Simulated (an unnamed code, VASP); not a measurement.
MgSe: VASP beside the unnamed code

The input INCAR:

```
SYSTEM = MgSe
ALGO = Normal
EDIFF = 1E-7
ENCUT = 520
GGA = PE
ISIF = 2
ISMEAR = -1
LASPH = .True.
LCHARG = .False.
LREAL = .False.
LWAVE = .False.
NBANDS = 16
NELM = 60
PREC = Accurate
SIGMA = 0.05
```

File KPOINTS:

```
k-points
0
Gamma
  7 7 4
  0 0 0
```

Contents of POSCAR:

```
MgSe
1.0
    4.1931343649      0.0000000000      0.0000000000
   -2.0965671825      3.6313608815      0.0000000000
    0.0000000000      0.0000000000      6.7709666674
Se Mg
2 2
Direct
    0.3333333333      0.6666666667      0.3766877600
    0.6666666667      0.3333333333      0.8766877600
    0.3333333333      0.6666666667      0.9983122400
    0.6666666667      0.3333333333      0.4983122400
```

File input.yaml:

```yaml
crystal:
  lattice:
    - [4.1931343649, 0.0, 0.0]
    - [-2.0965671825, 3.6313608815, 0.0]
    - [0.0, 0.0, 6.7709666674]
  atoms:
    - { symbol: Se, position: [0.3333333333, 0.6666666667, 0.37668776] }
    - { symbol: Se, position: [0.6666666667, 0.3333333333, 0.87668776] }
    - { symbol: Mg, position: [0.3333333333, 0.6666666667, 0.99831224] }
    - { symbol: Mg, position: [0.6666666667, 0.3333333333, 0.49831224] }
hamiltonian:
  xc: pbe
  pseudopotentials: { kind: paw }
kpoints:
  mp_grid: { grid: [7, 7, 4] }
scf:
  occupations: { method: fermi_dirac, width: 0.05 }
output:
  forces: true
  stress: true
  eigenvalues: true
```

Change from the starting cell: volume scaled by 0.98.

Alike in both runs: task single point; functional PBE; k mesh 7 × 7 × 4; occupations fermi-dirac, width 0.05 eV; no spin polarisation.

|  | VASP | unnamed code |
| --- | --- | --- |
| version | VASP 6.6.1 | unnamed code |
| potentials or method | VASP PAW PBE potentials, release 64 (Se, Mg) | unnamed-code PAW |
| plane-wave cutoff (eV) | 520 | 420 |
| valence electrons in the cell | 16 | 52 |

The unnamed code gave:

```
gap on the k mesh at the Fermi level (eV) : 2.75
least direct gap on the mesh (eV)         : 2.75
pressure (GPa)                            : 2.2
rms of the force components (eV/Å)        : 0.008
```

What did VASP give for the same quantities?

gap on the k mesh at the Fermi level (eV): 2.75; least direct gap on the mesh (eV): 2.75; pressure (GPa): 2.1; rms of the force components (eV/Å): 0.007.

Atom by atom the forces differ by 0.000 eV/Å (rms over components). The two sets of potentials don't hold the same shells in valence.

Caveats: odd divisions of the mesh miss points on the zone boundary, where band edges often lie, so the gap on the mesh can be too wide (unnamed code).

Run times:

- unnamed code: 2.9 s of wall time on 2 threads of an Arm Neoverse V2, started by `dft run input.yaml --threads 2 --pin off --max-ram 5120MiB --backend cpu --events-out ev --progress --plain --runs-dir out`.

Each time is that of a single run on a host shared with other jobs, which can slow it. A time includes anything else that the run computed. The unnamed code was a development build.
